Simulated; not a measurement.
# Defect calculation, host KBr

Method: DFT PBE, scalar-relativistic, plane waves, PAW. (420 eV cutoff, 2×2×2 k-mesh, shifted by half a step, Gaussian smearing of 0.01 eV, collinear spin)

Host crystal, relaxed:

```
CELL_PARAMETERS angstrom
0.00000 3.34997 3.34997
3.34997 0.00000 3.34997
3.34997 3.34997 0.00000
ATOMIC_POSITIONS crystal
K 0.00000 0.00000 0.00000
Br 0.50000 0.50000 0.50000
```

Supercell of 32 atoms, rows in host cell vectors: -1 -1 -1; -1 -1 3; -1 3 -1. Atoms relax at the host's cell, keeping the symmetry that the supercell leaves at the site. The cell is small, so energies carry finite-size errors of tenths of an eV. The host's Kohn–Sham gap is 4.32 eV. Atoms are taken from and returned to the elements' standard states. Charged cells are corrected for image charges with the computed static dielectric tensor (mean 5.7) and aligned with the host's potential at far atoms (alignment terms reach 0.14 eV; the program doubts the alignment in some charges, where it is up to 0.14 eV). No band-filling term is added, and the Fermi level counts from the host's valence band top.

The defect is a foreign atom on a K site at (0.000, 0.000, 0.000) of the host cell.

```json
{"charge": "+1", "E_f at the valence band top (eV)": "0.46", "over the neutral state (eV)": "-3.93", "moment (μB)": "2.00", "largest move (Å)": "0.56", "atoms near the site": "6 Br at 2.79 Å"}
{"charge": "0", "E_f at the valence band top (eV)": "4.38", "over the neutral state (eV)": "0.00", "moment (μB)": "3.00", "largest move (Å)": "0.40", "atoms near the site": "6 Br at 2.95 Å"}
{"charge": "-1", "E_f at the valence band top (eV)": "9.30", "over the neutral state (eV)": "4.92", "moment (μB)": "3.25", "largest move (Å)": "0.40", "atoms near the site": "6 Br at 2.95 Å"}
```

Among the charges computed the stable one is +1 at the valence band top, changing to 0 at 3.93 eV. In charge -1 the extra carrier would gain by moving to a band edge of the host, so it isn't bound in the gap. In charge +1, -1 the cell has partly filled bands: a level of the defect may be part filled, the carrier may sit in the host's bands, or levels may cross between the k points, so transitions that involve it are doubtful. Fractional moments come from partly filled bands of the small cell.

Question: Which element is it? Judge by the nearest distance in charge 0 and covalent radii.
A. C
B. F
C. Ti
D. Tl
E. Ni

Answer: C. The nearest neighbour is Br at 2.95 Å, and the summed covalent radii with Br are 1.96 Å for C, 1.77 Å for F, 2.44 Å for Ni, 2.80 Å for Ti, 2.65 Å for Tl, so Ti fits best. Bonds can miss such sums by a tenth of an ångström or more.

Run times: 7 of the runs behind this took 4.4 to 91 s of wall time each (median 11 s), on 1 to 4 threads of Arm Neoverse V2 or Intel Xeon Platinum 8581C (Emerald Rapids), where recorded. Among them: PBE single point, 6.9 s on 4 threads; PBE relaxation (3 runs), 45 to 91 s each on 4 threads. Launch command of the longest: `dft run input.yaml --threads 4 --pin off --max-ram 6144MiB --backend cpu --events-out ev --progress --plain --runs-dir out`. Each time covers all that its run computed. Some machines were shared with other jobs. The program was a development build.
